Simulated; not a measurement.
The system is NiS.

```xyz
4
Lattice="3.4250 0.0000 0.0000 -1.7125 2.9661 0.0000 0.0000 0.0000 5.3400" Properties=species:S:1:pos:R:3 pbc="T T T"
Ni    0.0000    0.0000    2.6700
Ni    0.0000    0.0000    0.0000
S     1.7125    0.9887    4.0050
S     0.0000    1.9774    1.3350
```

```yaml
Program: an electronic-structure code
Task: relaxation of cell and atoms
Functional: RPBE
Dispersion: D4
Potentials_or_basis: built-in PAW
Cutoff: "420 eV (not typed: the program's choice for these potentials)"
k_mesh: 9 × 9 × 5
Occupations: fermi-dirac, width 0.05 eV
Spin: collinear spin, ferromagnetic start
Starting_moments: "[1.0, 1.0, 0.0, 0.0] μB"
```

At the start: volume 13.56 Å³/atom.

Where does the relaxation end?

It ends after 5 steps and the volume is 12.86 Å³/atom (-5.2 %); space group P6_3/mmc (No. 194, to 0.05 Å); moment 0.00 μB per cell.

The path:
```csv
step,energy change (eV),largest force (eV/Å),volume (Å³)
1,0.0000,0.0000,54.25
2,-0.0572,0.0000,52.60
3,-0.0698,0.0000,51.37
4,-0.0698,0.0000,51.44
5,-0.0686,0.0000,51.44
```

Final structure:
```yaml
crystal:
  lattice:
    - [3.37132, 0.00000, 0.00000]
    - [-1.68566, 2.91965, 0.00000]
    - [0.00000, 0.00000, 5.22622]
  atoms:
    - { symbol: Ni, position: [0.00000, 0.00000, 0.50000] }
    - { symbol: Ni, position: [0.00000, 0.00000, 0.00000] }
    - { symbol: S, position: [0.66667, 0.33333, 0.75000] }
    - { symbol: S, position: [0.33333, 0.66667, 0.25000] }
```

Caveat: the plane-wave basis is chosen anew once the cell has moved, so the energies of steps on either side of that aren't comparable; the PAW data sets come from PBE, with cores solved anew for the run's functional, which leaves a small shift of forces and pressure; the starting moments weren't kept.

Cost: the RPBE+D4 cell relaxation behind this (4 atoms in its input) took 73 s of wall time on 2 threads of Intel Xeon at 2.5 GHz (Skylake/Cascade Lake), with a peak memory of 0.43 GiB. Launch command: `dft run input.yaml --threads 2 --pin off --max-ram 5632MiB --backend cpu --events-out ev --progress --plain --runs-dir out`. The host was shared, so the time is rough. The program was a development build.
